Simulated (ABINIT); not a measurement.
Crystal: PbO (Litharge).

```
Pb O
1.0
     3.99000    0.00000    0.00000
     0.00000    3.99000    0.00000
     0.00000    0.00000    5.01000
Pb O
2 2
Cartesian
  1.9950 0.0000 3.8076
  0.0000 1.9950 1.2024
  1.9950 1.9950 0.0000
  0.0000 0.0000 0.0000
```

Base run:

```yaml
Program: ABINIT 10.8.3 (patched build)
Functional: PBE
Potentials_or_basis: JTH PAW PBE v2.0
Cutoff: 626 eV
k_mesh: 4 × 4 × 4
Occupations: fermi-dirac, width 0.05 eV
Spin: no spin polarisation
```

Its results: band gap on the k mesh 1.16 eV, indirect (least direct gap 2.11 eV); pressure 3.0 GPa; largest force 0.013 eV/Å.

Q: The run is repeated on the same cell with these changes: functional from PBE to PBEsol. What comes out?

A: Band gap on the k mesh 1.11 eV, indirect (least direct gap 2.04 eV); pressure -0.7 GPa; largest force 0.277 eV/Å.

PBEsol binds more tightly than PBE, so the same cell stands under less pressure.

Caveats: spin-orbit coupling is left out, which as a rule narrows the gap of such compounds by several tenths of an eV; the PAW data sets were made with another functional, which shifts forces and pressure a little (some runs).

A k mesh can miss the band edges.

Wall time of the runs with 4 atoms in the input: PBE single point, 2.6 min; PBEsol single point, 2.9 min. They ran on one thread of Intel Xeon at 2.7 GHz. Launch command: `abinit run.abi > log 2>&1`. This isn't a like-for-like benchmark. The hosts were shared, so the times are rough.
